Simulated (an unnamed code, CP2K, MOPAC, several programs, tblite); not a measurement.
Energy against volume for a 7-atom cell of Sr₂HfO₄ (I4/mmm) from a materials database, at fixed shape and fractional coordinates, computed by several methods (PBE and r2SCAN, where shown, with plane waves in the unnamed code); the cell shown is that of r2SCAN. With free coordinates or axes held, a curve is too stiff, and on another method's shape its minimum isn't the method's own volume. Space group I4/mmm (No. 139), tetragonal; a = 4.090 Å, c = 12.745 Å in the conventional setting, 15.23 Å³ an atom. Around Sr lie 9 O at 2.40–2.90 Å; around Hf lie 6 O at 2.05–2.09 Å; around O lie 2 Hf at 2.05 Å and 4 Sr at 2.78 Å; around O lie 1 Hf at 2.09 Å and 5 Sr at 2.40–2.90 Å. No spin polarisation and no zero-point or thermal motion. Energies count from each curve's lowest point; fits are third-order Birch-Murnaghan.

```yaml
crystal:
  lattice:
    - [-2.04511, 2.04511, 6.37229]
    - [2.04511, -2.04511, 6.37229]
    - [2.04511, 2.04511, -6.37229]
  atoms:
    - { symbol: Sr, position: [0.64741, 0.64741, 0.00000] }
    - { symbol: Sr, position: [0.35259, 0.35259, 0.00000] }
    - { symbol: Hf, position: [0.00000, 0.00000, 0.00000] }
    - { symbol: O, position: [0.50000, 0.00000, 0.50000] }
    - { symbol: O, position: [0.00000, 0.50000, 0.50000] }
    - { symbol: O, position: [0.83566, 0.83566, 0.00000] }
    - { symbol: O, position: [0.16434, 0.16434, 0.00000] }
```

GFN2-xTB (tblite), on the shape of the cell shown, as a cluster of 56 atoms at the zone centre:
```
V (Å³/atom)  E (meV/atom)
     13.402          0.00
     14.316         59.40
     15.230        128.60
     16.144        203.22
     17.057        280.99
```
This method gives a far smaller gap than DFT in a full basis, or none.
The lowest point is an end point, so the minimum isn't bracketed.

Q: r2SCAN, on the shape of its own relaxed cell, gives

| V (Å³/atom) | E (meV/atom) |
| --- | --- |
| 14.316 | 27.19 |
| 14.773 | 6.44 |
| 15.230 | 0.00 |
| 15.687 | 5.77 |
| 16.144 | 21.95 |

What equilibrium volume and bulk modulus follow?

A: V₀ = 15.23 Å³ an atom and B₀ = 142 GPa.

PM7 (MOPAC), on the shape of the cell shown, as a cluster of 56 atoms at the zone centre:
```tsv
V (Å³/atom)	E (meV/atom)
13.402	0.00
14.316	541.76
15.230	187.49
16.144	832.11
17.057	572.65
```
The points scatter about a smooth fit, so no fit is quoted.

PBE, on the shape of its own relaxed cell:
```tsv
V (Å³/atom)	E (meV/atom)
14.641	25.34
15.108	6.00
15.576	0.00
16.043	5.34
16.510	20.34
```
V₀ = 15.58 Å³ an atom and B₀ = 129 GPa.

PBE/DZVP (CP2K), on the shape of the cell shown:

| V (Å³/atom) | E (meV/atom) |
| --- | --- |
| 13.402 | 127.39 |
| 14.316 | 30.92 |
| 15.230 | 0.00 |
| 16.144 | 16.79 |
| 17.057 | 68.21 |

V₀ = 15.32 Å³ an atom and B₀ = 135 GPa.

The runs are scalar-relativistic, without spin-orbit coupling.

Wall-clock times, where recorded: PBE single point in the unnamed code (5 runs, 7 atoms), 8 to 9.2 s each on 2 threads; r2SCAN single point in the unnamed code (5 runs, 7 atoms), 17 to 19 s each on 2 threads. They ran on Arm Neoverse V2. Each time covers all that its run computed. The hosts were shared, and the unnamed code was a development build.
